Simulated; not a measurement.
# ZrH₂ under strain

All numbers below come from DFT r2SCAN, scalar-relativistic, plane waves, PAW. Settings: 500 eV cutoff, 10×10×8 k-mesh, Gaussian smearing of 0.10 eV, no spin polarisation.

Starting point, cell and atoms relaxed:

```
Zr H
1.0
     3.52178    0.00000    0.00000
     0.00000    3.52178    0.00000
     0.00000    0.00000    4.42981
Zr H
2 4
Direct
  0.00000 0.00000 0.00000
  0.50000 0.50000 0.50000
  0.00000 0.50000 0.25000
  0.50000 0.00000 0.25000
  0.50000 0.00000 0.75000
  0.00000 0.50000 0.75000
```

Deformation: shear that moves c along a by the strain times its height over the a-b plane, the cell held and the atoms relaxed, all within the symmetry that the strain leaves. Energies are extrapolated to zero smearing. On this cell's mesh the reference holds a stress of up to 0.38 GPa.

(1) Give the structure at +4.0 %.

## Answers

(1)
```
Zr H
1.0
     3.52178    0.00000    0.00000
     0.00000    3.52178    0.00000
     0.17719    0.00000    4.42981
Zr H
2 4
Direct
  0.00000 0.00000 0.00000
  0.50000 0.50000 0.50000
  0.00873 0.50000 0.24995
  0.49127 0.00000 0.25005
  0.50873 0.00000 0.74995
  0.99127 0.50000 0.75005
```
Space group C2/m (12), 1.6 meV/atom over the relaxed crystal.

Wall time of the runs with 6 atoms in the input, where recorded: r2SCAN single point, 15 s; r2SCAN relaxation (4 runs), 1.7 to 2.1 min each. They ran on one thread (processor not recorded). The times give a sense of scale, and aren't a controlled comparison. The program was a development build.
